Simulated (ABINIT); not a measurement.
NaCNO:

```
CELL_PARAMETERS angstrom
4.39522 -4.74427 0.00000
4.39522 4.74427 0.00000
-4.09684 0.00000 4.40486
ATOMIC_POSITIONS crystal
Na 0.04895 0.04895 0.57029
O 0.10683 0.10683 0.26882
N 0.87468 0.87468 0.72001
C 0.98954 0.98954 0.99088
```

The cell comes from a database or a generator and needn't be the stable form of this composition.

```yaml
Program: ABINIT 10.8.3 (patched build)
Task: single point
Functional: PBE
Potentials_or_basis: JTH PAW PBE v2.0
Cutoff: 1088 eV
k_mesh: 5 × 5 × 6
Occupations: fermi-dirac, width 0.05 eV
Spin: no spin polarisation
```

On this cell: pressure -0.2 GPa; largest force 0.312 eV/Å; band gap on the k mesh 3.73 eV, indirect (least direct gap 3.78 eV).

The same run follows on a disturbed copy (atoms moved at random, drawn with an rms of 0.05 Å):

```
Na O N C
1.0
     4.39522   -4.74427    0.00000
     4.39522    4.74427    0.00000
    -4.09684    0.00000    4.40486
Na O N C
1 1 1 1
Cartesian
  -1.9585 0.0426 2.4824
  -0.1567 -0.0303 1.1799
  4.7751 -0.0081 3.1833
  4.6441 0.0240 4.3455
```

What changes?

The energy moves by +14.6 meV/atom; pressure 0.5 GPa; largest force 3.579 eV/Å; band gap on the k mesh 3.84 eV, indirect (least direct gap 3.88 eV).

Forces in eV/Å, atoms in the order of the input:
```
Na   0.415  0.003 -0.248
O   -0.215  0.289 -1.090
N    0.023  0.178 -2.202
C   -0.223 -0.470  3.541
```

Stress tensor (GPa, compression positive):
```
 0.40  0.01 -0.61
 0.01 -0.19  0.10
-0.61  0.10  1.29
```

Caveats: the atomic spheres overlap; an odd mesh through Γ misses points on the zone boundary, where band edges often lie.

Of two timed runs behind this (PBE single point; inputs of 4 atoms), the shorter took 11 min of wall time and the longer 18 min, on one thread of Arm Neoverse V2. Launch command: `abinit run.abi > log 2>&1`. The hosts were shared, so the times are rough.
